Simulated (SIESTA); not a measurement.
CsCaF3:

```
Cs Ca F
1.0
     4.52053    0.00000    0.00000
     0.00000    4.52053    0.00000
     0.00000    0.00000    4.52053
Cs Ca F
1 1 3
Direct
  0.00000 0.00000 0.00000
  0.50000 0.50000 0.50000
  0.50000 0.50000 0.00000
  0.50000 0.00000 0.50000
  0.00000 0.50000 0.50000
```

The cell comes from a database or a generator and needn't be the stable form of this composition.

Base run:

* Program: SIESTA 5.4.2
* Functional: PBEsol
* Potentials or basis: PseudoDojo 0.4 standard (PBEsol files)
* Basis: DZP (energy shift 0.003 Ry; two zetas on semicore shells; d shell added on Cs, Ca)
* Grid cutoff: 800 Ry
* Energy shift: 0.003 Ry
* k mesh: 6 × 6 × 6
* Occupations: fermi-dirac, width 0.05 eV
* Spin: no spin polarisation

Its results: band gap on the k mesh 6.91 eV, indirect (least direct gap 6.96 eV); pressure -1.2 GPa.

Task: The run is repeated on the same cell with these changes: functional from PBEsol to LDA; potentials or basis from PseudoDojo 0.4 standard (PBEsol files) to PseudoDojo 0.4 standard (LDA files). What comes out?

Result: Band gap on the k mesh 6.75 eV, indirect (least direct gap 6.80 eV); pressure -4.4 GPa.

Caveats: spin-orbit coupling is left out, which moves the levels of the heavy elements; the basis of atomic orbitals isn't converged, which shifts pressures, moduli and gaps.

Wall time of the runs with 5 atoms in the input: LDA band structure, 89 s; PBEsol band structure, 1.7 min. They ran on one thread of Arm Neoverse V1. Launch command of the longer: `siesta CsCaF3.fdf > CsCaF3.out 2>&1`. Each time covers all that its run computed. The hosts were shared, so the times are rough.
